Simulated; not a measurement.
# C: equation of state

How stiff is C, and at what volume does the pressure vanish? The cell is scaled evenly, atoms carried along, and solved with LAPW, PAW and all-electron datasets made for the crystal.

Program: an electronic-structure code. Level of theory: DFT PBE, scalar-relativistic. These are calculated values, not measurements.

**What was measured.**

“Equation of state of cubic boron nitride at high pressures and temperatures”, 2007, arxiv:cond-mat/0702656 quotes, for a bulk crystal of C: bulk modulus 442 ± 5 GPa.

The runs below are set against these values where they give the same quantity.

### 1 The starting structure

It takes space group Fd-3m (No. 227, cubic). The conventional cell has a = 3.567 Å, b = 3.567 Å, c = 3.567 Å, α = 90.00°, β = 90.00°, γ = 90.00°. C (site symmetry -43m) is surrounded by 4 C at 1.54 Å.

Coordinates:

```
C
1.0
     0.00000    1.78340    1.78340
     1.78340    0.00000    1.78340
     1.78340    1.78340    0.00000
C
2
Direct
  0.50000 0.50000 0.50000
  0.75000 0.75000 0.75000
```

Structure: COD 9008564, as refined from experiment and not relaxed.

Atoms are numbered in the order of the input: C1, C2.

### 2 Volume × 0.9405, LAPW

Contents of input.yaml:

```yaml
crystal:
  lattice:
    - [0.0, 1.7473035621, 1.7473035621]
    - [1.7473035621, 0.0, 1.7473035621]
    - [1.7473035621, 1.7473035621, 0.0]
  atoms:
    - { symbol: C, position: [0.5, 0.5, 0.5] }
    - { symbol: C, position: [0.75, 0.75, 0.75] }
kpoints:
  mp_grid: { grid: [16, 16, 16] }
scf:
  occupations: { method: fermi_dirac, width: 0.03 }
hamiltonian:
  xc: pbe
  pseudopotentials: { kind: all_electron, lapw: { basis_error: 0.00025 } }
output:
  forces: true
  stress: true
  eigenvalues: true
```

Log, shortened:

```text
LAPW: plane waves up to 12.039 Å⁻¹, error target 2.5e-4 eV per atom; small_component_spin mean_spin; C in spheres of 0.757 Å, 6 of its electrons in bands, Dirac shells []
[...]
Pseudopotentials: kind: all_electron
Pseudopotential: C, LAPW, valence charge 6, Koelling and Harmon's equation, gaussian nucleus
Functional definition: PBE
[...]
Crystal: 2 atoms, lattice volume = 10.669 Å³
Basis set: ecut = 552.1789438836229 eV, 331 PW (Γ), exchange–correlation at level 2
Bands: 10, of which v1, the nominal top of the filled ones, is band 6 counted from 1 (5 counted from 0)
Symmetry: 48 space group operations
Space group: Fd-3m (ITA 227), of the structure as read, at distance tolerance 2.2e-5 Å
k-points: 145 of 4096
[...]
SCF iter   1: F=—  HF=-2074.127532 eV  |F-HF|=—  |Δ(HF+E_count)|=         —  Δρ=1.50e-1  dr2=1.69e0  ethr=1.40e-2  ⟨swp⟩=2.0  Hψ=10713  notcnv=0
[...]
the basis was enlarged: its passes take 124.2 KiB over the memory plan, 1 of 1 planned eigensolver slots
SCF iter   5: F=-2073.400235 eV  HF=-2073.400235 eV  |F-HF|=6.41e-8  |Δ(HF+E_count)|=   6.23e-6  Δρ=3.03e-5  dr2=2.60e-8  ethr=2.19e-8  ⟨swp⟩=3.0  Hψ=3767  notcnv=0
[...]
SCF converged after 5 iterations
Free energy (F): -2073.400235 eV
[...]
E sigma→0 (E₀):  -2073.400235 eV
Fermi energy:    16.908241 eV
[...]
--- Forces (eV/Å), atoms counted from 1 ---
  atom   1  C      0.00000000     0.00000000     0.00000000
  atom   2  C     -0.00000000     0.00000000    -0.00000000
[...]
--- Stress (GPa, compression-positive) ---
       31.933563      -0.000000       0.000000
       -0.000000      31.933563      -0.000000
        0.000000      -0.000000      31.933563
  P = ⅓ Tr σ = 31.9336 GPa (319.336 kbar)
--- Band table (eV; the first three rows and the last of 145) ---
  k-point 0: bands = ["-250.8624", "-250.8468", "-7.5295", "14.7809", "14.7809", "14.7809", "20.5512", "20.5512", "20.5512", "29.5525"]
[...]
```

Wall time 9.1 s (1 thread, shared host).

Result: pressure 31.93 GPa; gap on the k mesh 4.28 eV.

### 3 Volume × 0.9405, PAW

Edit input.yaml of step 2 so:

```diff
@@ -14,3 +14,3 @@
   xc: pbe
-  pseudopotentials: { kind: all_electron, lapw: { basis_error: 0.00025 } }
+  pseudopotentials: { kind: paw }
 output:
@@ -19 +19,2 @@
   eigenvalues: true
+  efg: { contact_densities: true }
```

Log, shortened:

```text
[...]
Pseudopotentials: kind: paw
Pseudopotential: C, paw, valence charge 4, recommended cutoff 420 eV (normal)
[... 1 set-up line as earlier in the session ...]
[...]
Crystal: 2 atoms, lattice volume = 10.669 Å³
Basis set: ecut = 420 eV, 181 PW (Γ), exchange–correlation on 36×36×36 points (8 copies of the dense FFT grid, shifted against one another)
Bands: 8, of which v1, the nominal top of the filled ones, is band 4 counted from 1 (3 counted from 0)
[... 2 set-up lines as earlier in the session ...]
k-points: 145 of 4096
[...]
SCF iter   1: F=—  HF=-501.547286 eV  |F-HF|=—  |Δ(HF+E_count)|=         —  Δρ=2.83e-3  dr2=2.90e-4  ethr=1.77e-3  ⟨swp⟩=4.8  Hψ=7559  notcnv=0
[...]
SCF iter   6: F=-501.547539 eV  HF=-501.547539 eV  |F-HF|=1.14e-13  |Δ(HF+E_count)|=  1.61e-10  Δρ=4.40e-8  dr2=1.06e-13  ethr=1.00e-12  ⟨swp⟩=1.0  Hψ=3391  notcnv=0
[...]
E sigma→0 (E₀):  -501.547539 eV
Fermi energy:    16.576648 eV
[...]
--- Forces (eV/Å), atoms counted from 1 ---
  atom   1  C      0.00000000    -0.00000000     0.00000000
  atom   2  C      0.00000000     0.00000000    -0.00000000
[...]
--- Stress (GPa, compression-positive) ---
       31.910330       0.000000       0.000000
       -0.000000      31.910330       0.000000
       -0.000000       0.000000      31.910330
  P = ⅓ Tr σ = 31.9103 GPa (319.103 kbar)
--- PAW observables at the nuclei: V_zz in 10²¹ V/m², potentials from the cell's mean, atoms counted from 1 ---
  atom   1  C  V_zz =    -0.000000   η = 0.0000   by run symmetry: forbidden
            electrostatic potential = -420.561836 V   contact ρ = 866.295182 e/Å³
  atom   2  C  V_zz =    +0.000000   η = 0.0000   by run symmetry: forbidden
            electrostatic potential = -420.561836 V   contact ρ = 866.295182 e/Å³
--- Band table (eV; the first three rows and the last of 145) ---
  k-point 0: bands = ["-7.8712", "14.4500", "14.4500", "14.4500", "20.2154", "20.2154", "20.2154", "29.1522"]
[...]
```

It took 1.6 s on 1 thread, shared host.

In short: pressure 31.91 GPa; gap on the k mesh 4.28 eV.

### 4 Volume × 0.9405, crystal datasets

Edit input.yaml of step 3 so:

```diff
@@ -14,3 +14,3 @@
   xc: pbe
-  pseudopotentials: { kind: paw }
+  pseudopotentials: { kind: all_electron, datasets: crystal }
 output:
```

Log, shortened:

```text
[...]
[... 1 set-up line as earlier in the session ...]
Pseudopotential: C, paw, valence charge 4, recommended cutoff 580 eV (normal), Koelling and Harmon's equation, gaussian nucleus
[... 1 set-up line as earlier in the session ...]
[...]
Crystal: 2 atoms, lattice volume = 10.669 Å³
Basis set: ecut = 580 eV, 331 PW (Γ), exchange–correlation on 40×40×40 points (8 copies of the dense FFT grid, shifted against one another)
Bands: 8, of which v1, the nominal top of the filled ones, is band 4 counted from 1 (3 counted from 0)
[... 2 set-up lines as earlier in the session ...]
k-points: 145 of 4096
[...]
SCF iter   1: F=—  HF=-2073.921064 eV  |F-HF|=—  |Δ(HF+E_count)|=         —  Δρ=1.62e-1  dr2=1.91e0  ethr=2.34e-2  ⟨swp⟩=2.0  Hψ=7020  notcnv=0
[...]
  The terms above E_closure are by the made datasets' own strengths, without shells solved beside the bands.
--- Forces (eV/Å), atoms counted from 1 ---
  atom   1  C     -0.00000000    -0.00000000     0.00000000
  atom   2  C     -0.00000000    -0.00000000    -0.00000000
[...]
--- Stress (GPa, compression-positive) ---
       31.932901       0.000000       0.000000
       -0.000000      31.932901       0.000000
        0.000000       0.000000      31.932901
  P = ⅓ Tr σ = 31.9329 GPa (319.329 kbar)
--- PAW observables at the nuclei: V_zz in 10²¹ V/m², potentials from the cell's mean, atoms counted from 1 ---
  atom   1  C  V_zz =    -0.000000   η = 0.0000   by run symmetry: forbidden
            electrostatic potential = -420.562951 V   contact ρ = 866.437947 e/Å³
  atom   2  C  V_zz =    -0.000000   η = 0.0000   by run symmetry: forbidden
            electrostatic potential = -420.562951 V   contact ρ = 866.437947 e/Å³
--- Band table (eV; the first three rows and the last of 145) ---
  k-point 0: bands = ["-7.5294", "14.7810", "14.7810", "14.7810", "20.5513", "20.5513"]
[...]
```

Wall time 4.5 s (1 thread, shared host).

Read from it: pressure 31.93 GPa; gap on the k mesh 4.28 eV.

### 5 Volume × 0.97, LAPW

Contents of input.yaml:

```yaml
crystal:
  lattice:
    - [0.0, 1.7653846269, 1.7653846269]
    - [1.7653846269, 0.0, 1.7653846269]
    - [1.7653846269, 1.7653846269, 0.0]
  atoms:
    - { symbol: C, position: [0.5, 0.5, 0.5] }
    - { symbol: C, position: [0.75, 0.75, 0.75] }
kpoints:
  mp_grid: { grid: [16, 16, 16] }
scf:
  occupations: { method: fermi_dirac, width: 0.03 }
hamiltonian:
  xc: pbe
  pseudopotentials: { kind: all_electron, lapw: { basis_error: 0.00025 } }
output:
  forces: true
  stress: true
  eigenvalues: true
```

Log, shortened:

```text
LAPW: plane waves up to 11.921 Å⁻¹, error target 2.5e-4 eV per atom; small_component_spin mean_spin; C in spheres of 0.764 Å, 6 of its electrons in bands, Dirac shells []
[...]
[... 3 set-up lines as earlier in the session ...]
[...]
Crystal: 2 atoms, lattice volume = 11.004 Å³
Basis set: ecut = 541.4796425696898 eV, 331 PW (Γ), exchange–correlation at level 2
Bands: 10, of which v1, the nominal top of the filled ones, is band 6 counted from 1 (5 counted from 0)
[... 2 set-up lines as earlier in the session ...]
k-points: 145 of 4096
[...]
SCF iter   1: F=—  HF=-2074.116115 eV  |F-HF|=—  |Δ(HF+E_count)|=         —  Δρ=1.42e-1  dr2=1.58e0  ethr=1.31e-2  ⟨swp⟩=2.0  Hψ=10716  notcnv=0
[...]
the basis was enlarged: its passes take 124.2 KiB over the memory plan, 1 of 1 planned eigensolver slots
SCF iter   5: F=-2073.449808 eV  HF=-2073.449808 eV  |F-HF|=6.57e-8  |Δ(HF+E_count)|=   6.28e-6  Δρ=3.04e-5  dr2=2.74e-8  ethr=2.17e-8  ⟨swp⟩=3.0  Hψ=3767  notcnv=0
[...]
SCF converged after 5 iterations
Free energy (F): -2073.449808 eV
[...]
E sigma→0 (E₀):  -2073.449808 eV
Fermi energy:    16.285548 eV
[...]
--- Forces (eV/Å), atoms counted from 1 ---
  atom   1  C      0.00000000    -0.00000000    -0.00000000
  atom   2  C      0.00000000    -0.00000000     0.00000000
[...]
--- Stress (GPa, compression-positive) ---
       15.906644       0.000000      -0.000000
        0.000000      15.906644      -0.000000
       -0.000000      -0.000000      15.906644
  P = ⅓ Tr σ = 15.9066 GPa (159.066 kbar)
--- Band table (eV; the first three rows and the last of 145) ---
  k-point 0: bands = ["-251.5260", "-251.5125", "-7.6892", "14.1930", "14.1930", "14.1930", "19.8775", "19.8775", "19.8775", "28.2356"]
[...]
```

It took 8.7 s on 1 thread, shared host.

Result: pressure 15.91 GPa; gap on the k mesh 4.21 eV.

### 6 Volume × 0.97, PAW

Edit input.yaml of step 5 so:

```diff
@@ -14,3 +14,3 @@
   xc: pbe
-  pseudopotentials: { kind: all_electron, lapw: { basis_error: 0.00025 } }
+  pseudopotentials: { kind: paw }
 output:
@@ -19 +19,2 @@
   eigenvalues: true
+  efg: { contact_densities: true }
```

Log:

```text
Engine: dft
[... 3 set-up lines as earlier in the session ...]
  parameter kappa = 0.804
  parameter beta = 0.06672455060314922
  exchange = pbe_x(kappa = kappa, mu = beta*pi^2/3)
  correlation = pbe_c(beta = beta)
Crystal: 2 atoms, lattice volume = 11.004 Å³
Basis set: ecut = 420 eV, 181 PW (Γ), exchange–correlation on 36×36×36 points (8 copies of the dense FFT grid, shifted against one another)
Bands: 8, of which v1, the nominal top of the filled ones, is band 4 counted from 1 (3 counted from 0)
[... 2 set-up lines as earlier in the session ...]
k-points: 145 of 4096
Non-local potential: C, projectors of the file, l = 0: 2, l = 1: 2, l = 2: 1
PAW form: soft (Blöchl's): semilocal exchange-correlation on the pseudo side does not see the compensation charge
PAW one-centre angular grid: C, 110 points (default); XC on 64 Gauss nodes
Initial density: superposition of atomic densities (neutral atoms: chi_scale 0, normalization atom), corrected by the library's trained network
Initial wavefunctions: pseudopotential atomic-orbital guess
Functional: x = pbe(κ = 0.804, μ = 0.2195149727645171), c = pbe(β = 0.06672455060314922)
SCF iter   1: F=—  HF=-501.596876 eV  |F-HF|=—  |Δ(HF+E_count)|=         —  Δρ=1.90e-3  dr2=6.64e-5  ethr=1.77e-3  ⟨swp⟩=4.9  Hψ=7556  notcnv=0
preconditioner: auto → none  [insulator: Δε(μ)=4.209 eV  Ē_g=20.082 eV  σ=0.030 eV  W_gap=1.00  n_scr=0 (ndim 8)  ℏωp=31.7 eV  f_vac=0.000  D(μ)=0.00/eV (n_scr^D=0)  ε∞_Penn≈3.5]
SCF iter   2: F=—  HF=-501.597062 eV  |F-HF|=—  |Δ(HF+E_count)|=   1.87e-4  Δρ=9.32e-4  dr2=1.40e-5  ethr=8.30e-7  ⟨swp⟩=2.0  Hψ=2885  notcnv=0
SCF iter   3: F=—  HF=-501.597135 eV  |F-HF|=—  |Δ(HF+E_count)|=   7.25e-5  Δρ=1.16e-4  dr2=5.66e-7  ethr=1.75e-7  ⟨swp⟩=2.4  Hψ=1691  notcnv=0
iter 4 did not close the SCF: its close was put off for the readings that it lacked (scf_convergence_deferred on its scf_iter line)
SCF iter   4: F=-501.597135 eV  HF=-501.597135 eV  |F-HF|=1.33e-8  |Δ(HF+E_count)|=   4.11e-7  Δρ=3.23e-5  dr2=6.94e-8  ethr=7.08e-9  ⟨swp⟩=2.0  Hψ=1718  notcnv=0
iter 5 did not close the SCF: its close was put off for the readings that it lacked (scf_convergence_deferred on its scf_iter line)
SCF iter   5: F=-501.597135 eV  HF=-501.597135 eV  |F-HF|=2.57e-10  |Δ(HF+E_count)|=   4.90e-9  Δρ=1.79e-6  dr2=1.63e-10  ethr=8.68e-10  ⟨swp⟩=2.4  Hψ=1753  notcnv=0
SCF iter   6: F=-501.597135 eV  HF=-501.597135 eV  |F-HF|=9.09e-13  |Δ(HF+E_count)|=  2.88e-10  Δρ=2.42e-7  dr2=2.73e-12  ethr=2.04e-12  ⟨swp⟩=1.0  Hψ=3496  notcnv=0
SCF 1 converged in 6 iterations: F = -501.597135 eV  dr2 = 2.73e-12
SCF converged after 6 iterations
Free energy (F): -501.597135 eV
Harris-Foulkes:  -501.597135 eV  (|F-HF|=9.09e-13)
Internal energy: -501.597135 eV  (E = F + TS)
E sigma→0 (E₀):  -501.597135 eV
Fermi energy:    15.965109 eV
--- Per-component energies (eV) ---
  E_band       = 37.633225
  E_kinetic    = 186.659558
  E_local      = -120.185443  (includes V_loc(G=0)·N_el)
  E_nonlocal   = 53.699237
  E_hartree    = 26.346946
  E_xc         = -97.980488
  E_vxc        = -121.678257  (∫ρ·V_xc dr)
  E_paw        = -198.630638  (= ΣΔE_a)
  E_vpaw       = -13.555764  (= ΣTr[D̂ρ^β])
  E_aug_tail   = 0.000014  (compensation charges beyond the density's cutoff)
  E_ewald      = -351.506322
  E_smearing   = -0.000000  (= −TS)
  E_closure    = 0.000000  (closes the sum)
  Σ components = -501.597135   (vs F -501.597135, Δ=0.00e0)
--- Forces (eV/Å), atoms counted from 1 ---
  atom   1  C     -0.00000000    -0.00000000     0.00000000
  atom   2  C     -0.00000000    -0.00000000    -0.00000000
  max |Σ_I F_I| component: 9.25e-17 eV/Å
--- Stress (GPa, compression-positive) ---
       15.907912       0.000000      -0.000000
       -0.000000      15.907912      -0.000000
        0.000000      -0.000000      15.907912
  P = ⅓ Tr σ = 15.9079 GPa (159.079 kbar)
--- PAW observables at the nuclei: V_zz in 10²¹ V/m², potentials from the cell's mean, atoms counted from 1 ---
  atom   1  C  V_zz =    -0.000000   η = 0.0000   by run symmetry: forbidden
            electrostatic potential = -419.862299 V   contact ρ = 866.297739 e/Å³
  atom   2  C  V_zz =    +0.000000   η = 0.0000   by run symmetry: forbidden
            electrostatic potential = -419.862299 V   contact ρ = 866.297739 e/Å³
--- Band table (eV; the first three rows and the last of 145) ---
  k-point 0: bands = ["-8.0203", "13.8741", "13.8741", "13.8741", "19.5532", "19.5532", "19.5532", "27.8503"]
  k-point 1: bands = ["-7.9100", "13.1191", "13.6767", "13.6767", "19.8072", "19.8072", "20.0156", "27.9309"]
  k-point 2: bands = ["-7.5794", "11.3974", "13.1958", "13.1958", "20.4363", "20.4363", "20.9044", "28.1685"]
  k-point 144: bands = ["1.7273", "1.7273", "5.2785", "5.2785", "24.6332", "24.6332", "26.5720", "26.5720"]
```

Run time: 1.2 s. Hardware: 1 thread, shared host.

Result: pressure 15.91 GPa; gap on the k mesh 4.21 eV.

### 7 Volume × 1.03, LAPW

Contents of input.yaml:

```yaml
crystal:
  lattice:
    - [0.0, 1.8010585742, 1.8010585742]
    - [1.8010585742, 0.0, 1.8010585742]
    - [1.8010585742, 1.8010585742, 0.0]
  atoms:
    - { symbol: C, position: [0.5, 0.5, 0.5] }
    - { symbol: C, position: [0.75, 0.75, 0.75] }
kpoints:
  mp_grid: { grid: [16, 16, 16] }
scf:
  occupations: { method: fermi_dirac, width: 0.03 }
hamiltonian:
  xc: pbe
  pseudopotentials: { kind: all_electron, lapw: { basis_error: 0.00025 } }
output:
  forces: true
  stress: true
  eigenvalues: true
```

Log, shortened:

```text
LAPW: plane waves up to 11.698 Å⁻¹, error target 2.5e-4 eV per atom; small_component_spin mean_spin; C in spheres of 0.780 Å, 6 of its electrons in bands, Dirac shells []
[...]
[... 3 set-up lines as earlier in the session ...]
[...]
Crystal: 2 atoms, lattice volume = 11.685 Å³
Basis set: ecut = 521.3828228477076 eV, 331 PW (Γ), exchange–correlation at level 2
Bands: 10, of which v1, the nominal top of the filled ones, is band 6 counted from 1 (5 counted from 0)
[... 1 set-up line as earlier in the session ...]
Space group: Fd-3m (ITA 227), of the structure as read, at distance tolerance 2.3e-5 Å
k-points: 145 of 4096
[...]
SCF iter   1: F=—  HF=-2074.014479 eV  |F-HF|=—  |Δ(HF+E_count)|=         —  Δρ=1.28e-1  dr2=1.38e0  ethr=1.15e-2  ⟨swp⟩=2.0  Hψ=10718  notcnv=0
[...]
the basis was enlarged: its passes take 126.0 KiB over the memory plan, 1 of 1 planned eigensolver slots
SCF iter   5: F=-2073.458479 eV  HF=-2073.458479 eV  |F-HF|=6.70e-8  |Δ(HF+E_count)|=   6.43e-6  Δρ=3.00e-5  dr2=2.89e-8  ethr=2.13e-8  ⟨swp⟩=3.0  Hψ=3767  notcnv=0
[...]
SCF converged after 5 iterations
Free energy (F): -2073.458479 eV
[...]
E sigma→0 (E₀):  -2073.458479 eV
Fermi energy:    15.117365 eV
[...]
--- Forces (eV/Å), atoms counted from 1 ---
  atom   1  C      0.00000000     0.00000000     0.00000000
  atom   2  C      0.00000000     0.00000000    -0.00000000
[...]
--- Stress (GPa, compression-positive) ---
      -10.583003       0.000000       0.000000
        0.000000     -10.583003      -0.000000
        0.000000      -0.000000     -10.583003
  P = ⅓ Tr σ = -10.5830 GPa (-105.830 kbar)
--- Band table (eV; the first three rows and the last of 145) ---
  k-point 0: bands = ["-252.7812", "-252.7710", "-7.9851", "13.0911", "13.0911", "13.0911", "18.6093", "18.6093", "18.6093", "25.7575"]
[...]
```

It took 8.6 s on 1 thread, shared host.

Result: pressure -10.58 GPa; gap on the k mesh 4.08 eV.

### 8 Volume × 1.03, PAW

Edit input.yaml of step 7 so:

```diff
@@ -14,3 +14,3 @@
   xc: pbe
-  pseudopotentials: { kind: all_electron, lapw: { basis_error: 0.00025 } }
+  pseudopotentials: { kind: paw }
 output:
@@ -19 +19,2 @@
   eigenvalues: true
+  efg: { contact_densities: true }
```

Log:

```text
[... 8 set-up lines as earlier in the session ...]
Crystal: 2 atoms, lattice volume = 11.685 Å³
Basis set: ecut = 420 eV, 259 PW (Γ), exchange–correlation on 36×36×36 points (8 copies of the dense FFT grid, shifted against one another)
Bands: 8, of which v1, the nominal top of the filled ones, is band 4 counted from 1 (3 counted from 0)
[... 2 set-up lines as earlier in the session ...]
k-points: 145 of 4096
[... 6 set-up lines as earlier in the session ...]
SCF iter   1: F=—  HF=-501.605883 eV  |F-HF|=—  |Δ(HF+E_count)|=         —  Δρ=2.09e-3  dr2=2.42e-4  ethr=1.77e-3  ⟨swp⟩=4.9  Hψ=7513  notcnv=0
preconditioner: auto → none  [insulator: Δε(μ)=4.092 eV  Ē_g=19.199 eV  σ=0.030 eV  W_gap=1.00  n_scr=0 (ndim 8)  ℏωp=30.7 eV  f_vac=0.000  D(μ)=0.00/eV (n_scr^D=0)  ε∞_Penn≈3.6]
SCF iter   2: F=—  HF=-501.605887 eV  |F-HF|=—  |Δ(HF+E_count)|=   4.08e-6  Δρ=1.04e-3  dr2=5.71e-5  ethr=3.02e-6  ⟨swp⟩=2.3  Hψ=2856  notcnv=0
SCF iter   3: F=—  HF=-501.605913 eV  |F-HF|=—  |Δ(HF+E_count)|=   2.62e-5  Δρ=1.28e-4  dr2=1.20e-6  ethr=7.13e-7  ⟨swp⟩=2.3  Hψ=1709  notcnv=0
iter 4 did not close the SCF: its close was put off for the readings that it lacked (scf_convergence_deferred on its scf_iter line)
SCF iter   4: F=-501.605912 eV  HF=-501.605912 eV  |F-HF|=4.76e-8  |Δ(HF+E_count)|=   4.23e-7  Δρ=2.97e-5  dr2=2.71e-8  ethr=1.51e-8  ⟨swp⟩=2.1  Hψ=1738  notcnv=0
iter 5 did not close the SCF: its close was put off for the readings that it lacked (scf_convergence_deferred on its scf_iter line)
SCF iter   5: F=-501.605912 eV  HF=-501.605912 eV  |F-HF|=9.97e-11  |Δ(HF+E_count)|=   5.14e-8  Δρ=1.53e-6  dr2=1.45e-10  ethr=3.39e-10  ⟨swp⟩=2.3  Hψ=1693  notcnv=0
SCF iter   6: F=-501.605912 eV  HF=-501.605912 eV  |F-HF|=4.32e-12  |Δ(HF+E_count)|=  1.29e-10  Δρ=4.12e-7  dr2=1.28e-11  ethr=1.82e-12  ⟨swp⟩=1.0  Hψ=3431  notcnv=0
SCF 1 converged in 6 iterations: F = -501.605912 eV  dr2 = 1.28e-11
SCF converged after 6 iterations
Free energy (F): -501.605912 eV
Harris-Foulkes:  -501.605912 eV  (|F-HF|=4.32e-12)
Internal energy: -501.605912 eV  (E = F + TS)
E sigma→0 (E₀):  -501.605912 eV
Fermi energy:    14.812112 eV
--- Per-component energies (eV) ---
  E_band       = 31.922581
  E_kinetic    = 182.518459
  E_local      = -124.564942  (includes V_loc(G=0)·N_el)
  E_nonlocal   = 52.971086
  E_hartree    = 27.185948
  E_xc         = -96.904732
  E_vxc        = -120.264694  (∫ρ·V_xc dr)
  E_paw        = -198.267788  (= ΣΔE_a)
  E_vpaw       = -13.109273  (= ΣTr[D̂ρ^β])
  E_aug_tail   = 0.000018  (compensation charges beyond the density's cutoff)
  E_ewald      = -344.543962
  E_smearing   = -0.000000  (= −TS)
  E_closure    = 0.000000  (closes the sum)
  Σ components = -501.605912   (vs F -501.605912, Δ=0.00e0)
--- Forces (eV/Å), atoms counted from 1 ---
  atom   1  C     -0.00000000    -0.00000000     0.00000000
  atom   2  C      0.00000000    -0.00000000     0.00000000
  max |Σ_I F_I| component: 1.06e-16 eV/Å
--- Stress (GPa, compression-positive) ---
      -10.540781       0.000000      -0.000000
        0.000000     -10.540781       0.000000
       -0.000000      -0.000000     -10.540781
  P = ⅓ Tr σ = -10.5408 GPa (-105.408 kbar)
--- PAW observables at the nuclei: V_zz in 10²¹ V/m², potentials from the cell's mean, atoms counted from 1 ---
  atom   1  C  V_zz =    -0.000000   η = 0.0000   by run symmetry: forbidden
            electrostatic potential = -418.547218 V   contact ρ = 866.339662 e/Å³
  atom   2  C  V_zz =    +0.000000   η = 0.0000   by run symmetry: forbidden
            electrostatic potential = -418.547218 V   contact ρ = 866.339662 e/Å³
--- Band table (eV; the first three rows and the last of 145) ---
  k-point 0: bands = ["-8.2967", "12.7841", "12.7841", "12.7841", "18.3003", "18.3003", "18.3003", "25.3982"]
  k-point 1: bands = ["-8.1907", "12.0710", "12.6033", "12.6033", "18.5400", "18.5400", "18.7223", "25.5039"]
  k-point 2: bands = ["-7.8735", "10.4259", "12.1541", "12.1541", "19.1321", "19.1321", "19.5151", "25.8191"]
  k-point 144: bands = ["0.9715", "0.9715", "4.7143", "4.7143", "23.2780", "23.2780", "24.7147", "24.7147"]
```

It took 1.2 s on 1 thread, shared host.

Result: pressure -10.54 GPa; gap on the k mesh 4.08 eV.

(Part 1 of 2 ends here.)
